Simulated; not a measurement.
# Si under changes of volume

One of the cells (14.668 Å³/atom); the others are scaled copies at fixed shape and fractional positions:

```
Si
1.0
     2.62054    0.00000    0.00000
    -1.31027    2.26946    0.00000
     0.00000    0.00000    2.46635
Si
1
Direct
  0.00000 0.00000 0.00000
```

This isn't the form of Si at room conditions, which is diamond.

- Program: an electronic-structure code
- Functional: r2SCAN
- Potentials or basis: all-electron LAPW, scalar-relativistic
- Cutoff: 189 eV (chosen from the basis error)
- Basis error allowed: 0.001 eV/atom
- k mesh: 12 × 12 × 11
- Occupations: fermi-dirac, width 0.05 eV
- Spin: no spin polarisation

```csv
volume (Å³/atom),energy over the lowest point (meV/atom),pressure (GPa)
13.788,?,?
14.081,17.94,7.4
14.375,7.15,4.5
14.668,1.33,1.9
14.961,0.00,-0.4
15.255,2.72,-2.5
15.548,9.07,-4.3
```

**Question.** What does the run at 13.788 Å³/atom give?

**Answer.** Energy over the lowest point 34.29 meV/atom; pressure 10.6 GPa.

Worked out: A Birch-Murnaghan fit of order 3 (a polynomial in V^(-2/3)) to the other rows has its minimum at 14.91 Å³/atom with B0 = V·E''(V) = 114 GPa and B' = 4.2 at fixed shape and positions, which overstates the stiffness. It gives 34.20 meV/atom at 13.788 Å³/atom, against the run's 34.29, and -dE/dV = 10.5 GPa, against 10.6.

Energies are extrapolated to zero smearing.

Time and hardware: 7 timed runs behind this (r2SCAN single point) took 4.6 to 6.9 s of wall time each (median 5.8 s), on one thread of AMD EPYC 7R43 (Zen 3). Launch command: `dft run input.yaml --threads 1 --pin off --max-ram 3072MiB --backend cpu --events-out ev --progress --plain --runs-dir out`. The hosts were shared with other jobs. The program was a development build.
